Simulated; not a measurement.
# CuO (P1) in the unnamed code: notebook

The runs below take CuO through band structure, with PBE.

All numbers are computed with the unnamed code; they aren't measurements. Logs are shortened: lines on timing, memory, paths and dates and some standing lists are left out, and cuts for length are marked.

**1. The cell of the first run**

The typed cell holds 4 atoms: a = 2.883 Å, b = 2.899 Å, c = 5.178 Å, α = 95.58°, β = 94.58°, γ = 73.84°.

**2. Band structure, PBE**

Input file input.yaml:

```yaml
crystal:
  lattice:
    - [2.30557528, -1.72961264, 0.07280659]
    - [2.31575566, 1.7435441, 0.04814864]
    - [-0.70809278, -0.03896755, 5.12906913]
  atoms:
    - { symbol: Cu, position: [0.01425322, 0.47964541, 0.06043223] }
    - { symbol: Cu, position: [0.47087971, 0.15406821, 0.47412017] }
    - { symbol: O, position: [0.56926815, 0.29603286, 0.26394272] }
    - { symbol: O, position: [0.44559892, 0.57025351, 0.70150487] }
hamiltonian:
  xc: pbe
  pseudopotentials: { kind: paw, source: jth }
kpoints:
  mp_grid: { grid: [10, 10, 5] }
  band_path:
    path:
      - [[0.0, 0.0, 0.5], [0.0, 0.0, 0.0], [-0.5, 0.0, 0.0]]
      - [[-0.5, 0.0, 0.5], [0.0, 0.0, 0.0], [0.0, -0.5, 0.0]]
      - [[0.0, -0.5, 0.5], [0.0, 0.0, 0.0], [-0.5, -0.5, 0.0]]
      - [[-0.5, -0.5, 0.5], [0.0, 0.0, 0.0]]
    npoints: 14
scf:
  occupations: { method: fermi_dirac, width: 0.05 }
  n_extra_bands: 10
output:
  forces: true
  stress: true
  eigenvalues: true
  fatbands: false
```

Potentials or basis: JTH PAW.

On the command line:

```sh
$ dft run input.yaml --threads 2 --pin off --max-ram 5632MiB --backend cpu --events-out ev --progress --plain --runs-dir out
```

What it wrote:

```text
Warning: the checks of this Cu dataset prove no rule for summing its radial tables, as where they were carried onto another mesh than they were made on, and Gregory's rule is taken, under which a leading mesh point left out moves its sums only by what lay on the interval it spanned. That does not make them correct, and they differ from Quantum ESPRESSO's on this file; a re-export a fraction of a mesh step off can move them. hamiltonian.pseudopotentials.radial_quadrature: simpson_from_first_knot sums it by `pw.x`'s rule; on a PAW file no value gives `pw.x`'s numbers. What more to know: hamiltonian.pseudopotentials.radial_quadrature, in the input reference
Warning: the checks of this O dataset prove no rule for summing its radial tables, as where they were carried onto another mesh than they were made on, and Gregory's rule is taken, under which a leading mesh point left out moves its sums only by what lay on the interval it spanned. That does not make them correct, and they differ from Quantum ESPRESSO's on this file; a re-export a fraction of a mesh step off can move them. hamiltonian.pseudopotentials.radial_quadrature: simpson_from_first_knot sums it by `pw.x`'s rule; on a PAW file no value gives `pw.x`'s numbers. What more to know: hamiltonian.pseudopotentials.radial_quadrature, in the input reference
Warning: RAYON_NUM_THREADS=2 ignored (pool sized by the plan → 2); use --threads N
scf.n_extra_bands = 10 over 25 filled bands (N_el = 50.0): the run solves 35 bands
Engine: dft, aarch64-unknown-linux-gnu
Pseudopotentials: kind: paw
Pseudopotential: Cu, paw, valence charge 19, recommended cutoff 1350 eV (normal), Cu.paw
Pseudopotential: O, paw, valence charge 6, recommended cutoff 1380 eV (normal), O.paw
Functional definition: PBE
  parameter kappa = 0.804
  parameter beta = 0.06672455060314922
  exchange = pbe_x(kappa = kappa, mu = beta*pi^2/3)
  correlation = pbe_c(beta = beta)
Crystal: 4 atoms, lattice volume = 41.309 Å³
Basis set: ecut = 1380 eV, 4817 PW (Γ), exchange–correlation on 72×72×128 points (8 copies of the dense FFT grid, shifted against one another)
Bands: 35, of which v1, the nominal top of the filled ones, is band 25 counted from 1 (24 counted from 0)
Symmetry: 1 space group operations
Space group: P1 (ITA 1), of the structure as read, at distance tolerance 3.5e-5 Å
k-points: 252 of 500 (time reversal used)
Non-local potential: Cu, projectors of the file, l = 0: 2, l = 1: 2, l = 2: 2
Non-local potential: O, projectors of the file, l = 0: 2, l = 1: 2
PAW form: soft (Blöchl's): semilocal exchange-correlation on the pseudo side does not see the compensation charge
PAW one-centre angular grid: Cu, 590 points (default); XC on 64 Gauss nodes
PAW one-centre angular grid: O, 110 points (default); XC on 64 Gauss nodes
Initial density: superposition of atomic densities (chi_scale 0.1, normalization cell, long waves kept (reshape's long-wave potential 0.16 eV rms))
Initial wavefunctions: pseudopotential atomic-orbital guess
Functional: x = pbe(κ = 0.804, μ = 0.2195149727645171), c = pbe(β = 0.06672455060314922)
SCF iter   1: F=—  HF=-14372.404542 eV  |F-HF|=—  |Δ(HF+E_count)|=         —  Δρ=1.24e-1  dr2=7.09e0  ethr=3.10e-3  ⟨swp⟩=7.2  Hψ=49062  notcnv=0  defer=163
preconditioner: auto → LDOS  [metal: Δε(μ)=0.014 eV  Ē_g=16.430 eV  σ=0.050 eV  W_gap=0.07  n_scr=18 (ndim 8)  ℏωp=33.7 eV  f_vac=0.016  D(μ)=0.81/eV (n_scr^D=2)  β→1.0]
SCF iter   2: F=—  HF=-14374.079364 eV  |F-HF|=—  |Δ(HF+E_count)|=    1.67e0  Δρ=2.39e-1  dr2=2.99e1  ethr=3.10e-3  ⟨swp⟩=3.0  Hψ=19034  notcnv=0  defer=895  recentre
SCF iter   3: F=—  HF=-14371.640081 eV  |F-HF|=—  |Δ(HF+E_count)|=    2.44e0  Δρ=7.50e-2  dr2=2.69e0  ethr=3.10e-3  ⟨swp⟩=3.0  Hψ=19042  notcnv=0  defer=831
SCF iter   4: F=—  HF=-14371.271442 eV  |F-HF|=—  |Δ(HF+E_count)|=   3.69e-1  Δρ=3.20e-2  dr2=5.61e-1  ethr=3.10e-3  ⟨swp⟩=2.0  Hψ=12386  notcnv=0  defer=867
SCF iter   5: F=—  HF=-14371.212336 eV  |F-HF|=—  |Δ(HF+E_count)|=   5.91e-2  Δρ=1.24e-2  dr2=7.18e-2  ethr=1.12e-3  ⟨swp⟩=2.0  Hψ=10789  notcnv=0  defer=864
SCF iter   6: F=—  HF=-14371.203057 eV  |F-HF|=—  |Δ(HF+E_count)|=   9.28e-3  Δρ=3.74e-3  dr2=6.97e-3  ethr=1.44e-4  ⟨swp⟩=2.0  Hψ=10951  notcnv=0  defer=866
SCF iter   7: F=—  HF=-14371.202335 eV  |F-HF|=—  |Δ(HF+E_count)|=   7.22e-4  Δρ=1.32e-3  dr2=9.62e-4  ethr=1.39e-5  ⟨swp⟩=1.0  Hψ=7954  notcnv=0  defer=866
SCF iter   8: F=—  HF=-14371.202229 eV  |F-HF|=—  |Δ(HF+E_count)|=   1.06e-4  Δρ=7.51e-4  dr2=2.64e-4  ethr=1.92e-6  ⟨swp⟩=1.1  Hψ=7989  notcnv=0  defer=866
SCF iter   9: F=—  HF=-14371.202196 eV  |F-HF|=—  |Δ(HF+E_count)|=   3.23e-5  Δρ=2.21e-4  dr2=1.76e-5  ethr=5.29e-7  ⟨swp⟩=1.0  Hψ=8047  notcnv=0  defer=866
SCF iter  10: F=—  HF=-14371.202242 eV  |F-HF|=—  |Δ(HF+E_count)|=   4.60e-5  Δρ=3.77e-5  dr2=4.01e-7  ethr=3.53e-8  ⟨swp⟩=2.1  Hψ=11933  notcnv=0  defer=866
SCF iter  11: F=-14371.202243 eV  HF=-14371.202243 eV  |F-HF|=1.95e-8  |Δ(HF+E_count)|=   1.33e-7  Δρ=8.46e-6  dr2=2.97e-8  ethr=2.00e-10  ⟨swp⟩=11.1  Hψ=46780  notcnv=0
SCF 1 converged in 11 iterations: F = -14371.202243 eV  dr2 = 2.97e-8
NSCF: frozen V_eff on 102 k-points
SCF converged after 11 iterations
Free energy (F): -14371.202243 eV
Harris-Foulkes:  -14371.202243 eV  (|F-HF|=1.95e-8)
Internal energy: -14371.181199 eV  (E = F + TS)
E sigma→0 (E₀):  -14371.191721 eV
Entropy (-TS):   -0.021044 eV (-5.261 meV/atom)
Fermi energy:    14.127881 eV
--- Per-component energies (eV) ---
  E_band       = -822.019726
  E_kinetic    = 1020.463728
  E_local      = -7591.330405  (includes V_loc(G=0)·N_el)
  E_nonlocal   = -2202.994397
  E_hartree    = 3226.513739
  E_xc         = -311.846606
  E_vxc        = -404.025212  (∫ρ·V_xc dr)
  E_paw        = -2209.611906  (= ΣΔE_a)
  E_vpaw       = 1902.838494  (= ΣTr[D̂ρ^β])
  E_aug_tail   = 0.000075  (compensation charges beyond the density's cutoff)
  E_ewald      = -6302.375426
  E_smearing   = -0.021044  (= −TS)
  E_closure    = -0.000000  (closes the sum)
  Σ components = -14371.202243   (vs F -14371.202243, Δ=0.00e0)
--- Forces (eV/Å), atoms counted from 1 ---
  atom   1  Cu     0.07498583     1.20194436    -3.47167104
  atom   2  Cu   -26.48217610    -7.12330162    31.53737545
  atom   3  O     22.85987789     2.27393259   -34.48429657
  atom   4  O      3.54728835     3.64742126     6.41851471
  max |Σ_I F_I| component: 7.75e-5 eV/Å
--- Stress (GPa, compression-positive) ---
       87.564708      10.533957     -76.805693
       10.533953      28.645380       2.229195
      -76.805699       2.229195     176.802697
  P = ⅓ Tr σ = 97.6709 GPa (976.709 kbar)
--- Band table (eV; the first three rows and the last of 252) ---
  k-point 0: bands = ["-101.2535", "-98.2464", "-59.7753", "-58.4760", "-57.8247", "-55.7334", "-55.6708", "-55.5382", "-8.5268", "-4.9011", "3.7552", "4.6238", "5.0496", "7.0799", "9.0450", "9.1366", "9.9926", "10.4894", "11.4748", "11.6810", "11.8262", "12.0977", "12.3909", "13.8185", "14.2711", "14.3856", "15.5313", "20.4421", "20.6559", "26.3433", "28.8691", "30.0186", "30.4436", "31.7515", "32.1588"]
  k-point 1: bands = ["-101.2535", "-98.2464", "-59.7753", "-58.4760", "-57.8247", "-55.7334", "-55.6708", "-55.5382", "-8.5148", "-4.9270", "3.7000", "4.6420", "5.0514", "7.2547", "9.0513", "9.1584", "10.0273", "10.4308", "11.3732", "11.6638", "11.7975", "12.1459", "12.4489", "13.6018", "14.1817", "14.3648", "15.9288", "19.0503", "22.2831", "26.2187", "28.6759", "29.1710", "30.4549", "31.7472", "32.0933"]
  k-point 2: bands = ["-101.2535", "-98.2464", "-59.7753", "-58.4760", "-57.8247", "-55.7334", "-55.6708", "-55.5382", "-8.4952", "-4.9689", "3.6231", "4.6605", "5.0546", "7.5631", "9.0420", "9.2490", "10.0263", "10.3331", "11.2572", "11.5912", "11.8028", "11.9692", "12.7582", "13.3658", "14.0297", "14.3558", "16.5271", "18.0139", "23.9373", "25.9783", "27.2648", "29.2557", "30.0998", "31.7101", "31.9095"]
  k-point 251: bands = ["-101.2521", "-98.2449", "-59.7776", "-58.4857", "-57.8334", "-55.7442", "-55.6782", "-55.5422", "-7.8892", "-4.2757", "3.9140", "4.3142", "4.7864", "7.9158", "7.9822", "9.0183", "10.0925", "10.6587", "11.2272", "11.3285", "11.8841", "12.1879", "12.3354", "12.7300", "13.1958", "14.4961", "18.4618", "19.9461", "21.6922", "22.9458", "24.2656", "26.7606", "27.4926", "29.1782", "31.0507"]
```

Run time: 2.2 min. Hardware: 2 threads of Arm Neoverse V1, shared host; peak memory 1.6 GiB.

What came out:

* Free energy: -14371.2022 eV
* Pressure: 97.7 GPa
* Largest force: 41.793 eV/Å
* Band gap on the k mesh: none (metal or under the smearing width)

Forces on the atoms (eV/Å):
```
Cu    0.075   1.202  -3.472
Cu  -26.482  -7.123  31.537
O    22.860   2.274 -34.484
O     3.547   3.647   6.419
```

Levels at the corners of the path, in eV from the Fermi level:
```tsv
point	band 21	band 22	band 23	band 24	band 25	band 26	band 27	band 28
X	-2.31	-2.20	-1.32	-0.77	-0.16	0.24	2.53	3.70
Γ	-2.30	-2.03	-1.74	-0.31	0.14	0.26	1.40	6.31
Y	-2.31	-2.21	-1.94	-1.58	0.08	0.59	3.93	5.54
L	-2.25	-2.08	-1.80	-0.88	-0.67	0.03	4.71	5.51
Γ	-2.30	-2.03	-1.74	-0.31	0.14	0.26	1.40	6.31
Z	-2.32	-2.05	-1.51	-1.28	-0.05	0.33	4.62	5.41
N	-2.28	-2.01	-1.71	-1.20	-0.14	0.53	4.21	5.37
Γ	-2.30	-2.03	-1.74	-0.31	0.14	0.26	1.40	6.31
M	-2.30	-2.20	-1.80	-1.51	-1.13	0.95	3.65	6.43
R	-2.24	-1.93	-1.77	-1.36	-0.93	0.30	4.45	5.67
Γ	-2.30	-2.03	-1.74	-0.31	0.14	0.26	1.40	6.31
```

Caveat: the cell as given lies far from equilibrium; the run has no spin polarisation; semilocal functionals often make such compounds metallic where correlation or magnetic order opens a gap, which also shifts bond lengths; forces of over 1 eV/Å show positions far from the minimum, so gaps and moduli don't describe the material at rest.

**3. Band structure, PBE**

input.yaml, as its differences from that of step 2:

```diff
@@ -12,3 +12,3 @@
   xc: pbe
-  pseudopotentials: { kind: paw, source: jth }
+  pseudopotentials: { kind: nc, source: spms }
 kpoints:
@@ -29,2 +29,6 @@
   eigenvalues: true
-  fatbands: false
+  fatbands: true
+  write_density: true
+  write_potential: true
+  elf: true
+  volumetric_format: npy
```

Potentials or basis: SPMS NC.

On the command line:

```sh
$ dft run input.yaml --threads 2 --pin off --max-ram 5632MiB --backend cpu --events-out ev --progress --plain --runs-dir out
```

Wall time 1.9 min (2 threads of Arm Neoverse V1, shared host); peak memory 0.95 GiB.

It converged, with:

* Free energy: -10824.2270 eV
* Pressure: 99.3 GPa
* Largest force: 42.619 eV/Å
* Band gap on the k mesh: none (metal or under the smearing width)

Forces on the atoms (eV/Å):
```
Cu    0.110   1.211  -3.470
Cu  -27.016  -7.213  32.163
O    23.295   2.330 -35.107
O     3.611   3.672   6.415
```

Stress tensor (GPa, compression positive):
```
 89.36  10.49 -78.72
 10.49  28.87   2.17
-78.72   2.17 179.55
```

Levels at the corners of the path, in eV from the Fermi level:
```csv
point,band 20,band 21,band 22,band 23,band 24,band 25,band 26,band 27,band 28,band 29
X,-2.53,-2.25,-2.17,-1.31,-0.75,-0.17,0.24,2.47,3.68,10.14
Γ,-2.42,-2.23,-2.03,-1.72,-0.29,0.12,0.25,1.39,6.28,6.47
Y,-2.53,-2.26,-2.20,-1.89,-1.55,0.09,0.59,3.90,5.47,6.08
L,-2.70,-2.20,-2.04,-1.78,-0.87,-0.62,0.01,4.66,5.46,6.62
Γ,-2.42,-2.23,-2.03,-1.72,-0.29,0.12,0.25,1.39,6.28,6.47
Z,-2.39,-2.29,-2.00,-1.45,-1.27,-0.05,0.36,4.58,5.36,6.77
N,-2.40,-2.22,-1.95,-1.64,-1.21,-0.15,0.55,4.20,5.30,6.90
Γ,-2.42,-2.23,-2.03,-1.72,-0.29,0.12,0.25,1.39,6.28,6.47
M,-2.39,-2.27,-2.17,-1.78,-1.44,-1.12,0.96,3.63,6.38,7.69
R,-2.77,-2.19,-1.90,-1.71,-1.32,-0.92,0.29,4.44,5.64,7.57
Γ,-2.42,-2.23,-2.03,-1.72,-0.29,0.12,0.25,1.39,6.28,6.47
```

Caveat: the cell as given lies far from equilibrium; the pressure holds a Pulay correction of +0.4 GPa for the finite cutoff; the run has no spin polarisation; semilocal functionals often make such compounds metallic where correlation or magnetic order opens a gap, which also shifts bond lengths; forces of over 1 eV/Å show positions far from the minimum, so gaps and moduli don't describe the material at rest.

**4. Band structure, PBE**

input.yaml, as its differences from that of step 3:

```diff
@@ -12,3 +12,3 @@
   xc: pbe
-  pseudopotentials: { kind: nc, source: spms }
+  pseudopotentials: { kind: nc, accuracy: standard }
 kpoints:
@@ -29,6 +29,2 @@
   eigenvalues: true
-  fatbands: true
-  write_density: true
-  write_potential: true
-  elf: true
-  volumetric_format: npy
+  fatbands: false
```

Potentials or basis: PseudoDojo standard (PBE files).

On the command line:

```sh
$ dft run input.yaml --threads 2 --pin off --max-ram 5632MiB --backend cpu --events-out ev --progress --plain --runs-dir out
```

What it wrote:

```text
Warning: RAYON_NUM_THREADS=2 ignored (pool sized by the plan → 2); use --threads N
scf.n_extra_bands = 10 over 25 filled bands (N_el = 50.0): the run solves 35 bands
[... 1 set-up line as earlier in the session ...]
Pseudopotentials: kind: nc
Pseudopotential: Cu, nc, valence charge 19, recommended cutoff 1251.723767 eV (normal), Cu.nc.paw (PseudoDojo's, or run here from an input of PseudoDojo's; its table is named by hamiltonian.pseudopotentials.accuracy)
Pseudopotential: O, nc, valence charge 6, recommended cutoff 1142.878222 eV (normal), O.nc.paw (PseudoDojo's, or run here from an input of PseudoDojo's; its table is named by hamiltonian.pseudopotentials.accuracy)
[... 5 set-up lines as earlier in the session ...]
Crystal: 4 atoms, lattice volume = 41.309 Å³
Basis set: ecut = 1251.723767 eV, 4167 PW (Γ), exchange–correlation on 72×72×120 points (8 copies of the dense FFT grid, shifted against one another)
Bands: 35, of which v1, the nominal top of the filled ones, is band 25 counted from 1 (24 counted from 0)
[... 1 set-up line as earlier in the session ...]
[... 29 lines left out ...]
  E_local      = -10900.426841  (includes V_loc(G=0)·N_el)
  E_nonlocal   = -1966.029742
  E_hartree    = 4086.192526
  E_xc         = -1502.014314
  E_vxc        = -1573.627676  (∫ρ·V_xc dr)
  E_ewald      = -6302.375426
  E_smearing   = -0.021335  (= −TS)
  E_closure    = 0.000000  (closes the sum)
  Σ components = -11207.266650   (vs F -11207.266650, Δ=0.00e0)
--- Forces (eV/Å), atoms counted from 1 ---
  atom   1  Cu     0.10813690     1.17845696    -3.42287653
  atom   2  Cu   -26.64174986    -7.10235494    31.81250701
  atom   3  O     22.99730373     2.32978114   -34.66638301
  atom   4  O      3.53629954     3.59407725     6.27681454
  max |Σ_I F_I| component: 6.20e-5 eV/Å
--- Stress (GPa, compression-positive) ---
       88.066266      10.282774     -77.852746
       10.282774      28.280370       2.077040
      -77.852746       2.077040     176.627054
  P = ⅓ Tr σ = 97.6579 GPa (976.579 kbar)
--- Band table (eV; the first three rows and the last of 252) ---
  k-point 0: bands = ["-102.4304", "-99.5676", "-61.0284", "-59.8144", "-59.1873", "-57.0953", "-57.0239", "-56.8802", "-9.9034", "-6.2814", "2.1247", "3.1728", "3.6143", "5.6519", "7.7005", "7.7893", "8.6258", "9.1317", "10.1049", "10.3251", "10.4976", "10.7195", "11.0211", "12.4560", "12.8720", "12.9995", "14.1585", "19.0435", "19.2304", "24.9740", "27.4532", "28.6288", "29.0540", "30.3344", "30.7474"]
  k-point 1: bands = ["-102.4304", "-99.5676", "-61.0284", "-59.8144", "-59.1873", "-57.0953", "-57.0239", "-56.8802", "-9.8913", "-6.3071", "2.0682", "3.1961", "3.6160", "5.8230", "7.7009", "7.8162", "8.6563", "9.0752", "9.9942", "10.3109", "10.4664", "10.7818", "11.0714", "12.2452", "12.7889", "12.9832", "14.5407", "17.6443", "20.8676", "24.8498", "27.2700", "27.7582", "29.0570", "30.3310", "30.7037"]
  k-point 2: bands = ["-102.4304", "-99.5676", "-61.0284", "-59.8144", "-59.1873", "-57.0953", "-57.0239", "-56.8802", "-9.8715", "-6.3489", "1.9886", "3.2219", "3.6191", "6.1272", "7.6846", "7.9129", "8.6432", "8.9797", "9.8801", "10.2345", "10.4709", "10.6108", "11.3880", "12.0087", "12.6477", "12.9734", "15.1175", "16.6201", "22.5209", "24.6073", "25.8592", "27.8296", "28.7004", "30.3070", "30.5104"]
  k-point 251: bands = ["-102.4290", "-99.5662", "-61.0306", "-59.8244", "-59.1961", "-57.1063", "-57.0303", "-56.8851", "-9.2794", "-5.6535", "2.4111", "2.7680", "3.3291", "6.5387", "6.5573", "7.6264", "8.7577", "9.3204", "9.8789", "9.9644", "10.5446", "10.8302", "11.0014", "11.3805", "11.8293", "13.1198", "17.0824", "18.5504", "20.2679", "21.5042", "22.8567", "25.3413", "26.0837", "27.7800", "29.6393"]
```

Wall time 1.9 min (2 threads of Arm Neoverse V1, shared host); peak memory 1.1 GiB.

Results:

```
Free energy            : -11207.2667 eV
Pressure               : 97.7 GPa
Largest force          : 42.098 eV/Å
Band gap on the k mesh : none (metal or under the smearing width)
```

Forces on the atoms (eV/Å):
```
Cu    0.108   1.178  -3.423
Cu  -26.642  -7.102  31.813
O    22.997   2.330 -34.666
O     3.536   3.594   6.277
```

Stress tensor (GPa, compression positive):
```
 88.07  10.28 -77.85
 10.28  28.28   2.08
-77.85   2.08 176.63
```

Levels at the corners of the path, in eV from the Fermi level:
```tsv
point	band 20	band 21	band 22	band 23	band 24	band 25	band 26	band 27	band 28	band 29
X	-2.54	-2.27	-2.18	-1.31	-0.75	-0.16	0.23	2.49	3.69	10.14
Γ	-2.43	-2.25	-2.03	-1.73	-0.30	0.12	0.25	1.41	6.29	6.48
Y	-2.54	-2.27	-2.21	-1.90	-1.56	0.08	0.60	3.91	5.49	6.08
L	-2.73	-2.21	-2.06	-1.79	-0.87	-0.62	0.02	4.67	5.47	6.64
Γ	-2.43	-2.25	-2.03	-1.73	-0.30	0.12	0.25	1.41	6.29	6.48
Z	-2.40	-2.30	-2.02	-1.47	-1.28	-0.06	0.36	4.59	5.37	6.79
N	-2.42	-2.24	-1.97	-1.66	-1.21	-0.15	0.55	4.21	5.32	6.91
Γ	-2.43	-2.25	-2.03	-1.73	-0.30	0.12	0.25	1.41	6.29	6.48
M	-2.40	-2.28	-2.18	-1.79	-1.47	-1.12	0.96	3.64	6.39	7.70
R	-2.79	-2.20	-1.92	-1.73	-1.33	-0.92	0.30	4.45	5.65	7.58
Γ	-2.43	-2.25	-2.03	-1.73	-0.30	0.12	0.25	1.41	6.29	6.48
```

Caveat: the cell as given lies far from equilibrium; the run has no spin polarisation; semilocal functionals often make such compounds metallic where correlation or magnetic order opens a gap, which also shifts bond lengths; forces of over 1 eV/Å show positions far from the minimum, so gaps and moduli don't describe the material at rest.

[end of part 1 of 2]
